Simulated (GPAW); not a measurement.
Set up this calculation in GPAW 26.7.0, as an ASE script.

```
Task                : relaxation of cell and atoms
Functional          : PBEsol
Potentials or basis : PAW data sets generated in the run's folder for this functional
Cutoff              : 600 eV
Basis               : pw
k mesh              : 8 × 8 × 8
Occupations         : fermi-dirac, width 0.05 eV
Spin                : no spin polarisation
Target pressure     : 5 GPa
Maxiter             : 150
Optimizer           : BFGS
Fmax                : 0.02 eV/Å
Max steps           : 60
Target pressure     : 5 GPa
Convergence         : density=1e-05 forces=0.0001
```

CdSe:

```xyz
2
Lattice="0.0000 3.0703 3.0703 3.0703 0.0000 3.0703 3.0703 3.0703 0.0000" Properties=species:S:1:pos:R:3 pbc="T T T"
Cd    0.0000    0.0000    0.0000
Se    1.5351    1.5351    1.5351
```

Measurements of this composition are mostly on another form, of space group No. 186.

The input as run:

run.py

```python
from ase import Atoms
from ase.filters import FrechetCellFilter
from ase.io import write
from ase.optimize import BFGS
from ase.units import GPa
from gpaw import GPAW, PW, setup_paths

setup_paths.insert(0, '.')

atoms = Atoms(['Cd', 'Se'],
              cell=[[0.0, 3.0702711986, 3.0702711986],
                    [3.0702711986, 0.0, 3.0702711986],
                    [3.0702711986, 3.0702711986, 0.0]],
              scaled_positions=[[0.0, 0.0, 0.0],
                                [0.25, 0.25, 0.25]],
              pbc=True)

calc = GPAW(mode=PW(600),
            xc='PBEsol',
            kpts={'size': (8, 8, 8), 'gamma': True},
            occupations={'name': 'fermi-dirac', 'width': 0.05},
            nbands=18,
            convergence={'density': 1e-05, 'forces': 0.0001},
            maxiter=150,
            txt='gpaw.txt')
atoms.calc = calc
opt = BFGS(FrechetCellFilter(atoms, scalar_pressure=5 * GPa), trajectory='relax.traj', logfile='-')
done = opt.run(fmax=0.02, steps=60)
calc.write('gs.gpw')
write('result.traj', atoms)
print('Converged:', done)
print('Cell:', atoms.cell.cellpar().round(4))
print('Volume:', round(atoms.get_volume(), 4))
print(atoms.get_scaled_positions().round(5))
```

Potentials or basis: PAW data sets generated in the run's folder for this functional, pw.

Run with:

```console
$ gpaw-setup -f PBEsol Cd Se
$ OMP_NUM_THREADS=1 python run.py
```

It gave:

- Relaxed volume: 25.93 Å³/atom
- Relaxed cell: a = 4.186 Å, b = 4.186 Å, c = 4.186 Å, α = 60.00°, β = 60.00°, γ = 60.00°
- Space group after relaxing (to 0.05 Å): F-43m (No. 216)
- Energy change on relaxing (the enthalpy is what falls): +25.2 meV/atom
- Ionic steps: 4
- Pressure after relaxing: 4.9 GPa
- Band gap on the k mesh: 0.63 eV, direct

Caveat: the real-space grid changes only in steps as the cell moves.

Run time: 86 s on 1 thread of Intel(R) Xeon(R) Platinum 8375C CPU @ 2.90GHz (Ice Lake), on a shared host, peak memory 0.22 GiB.
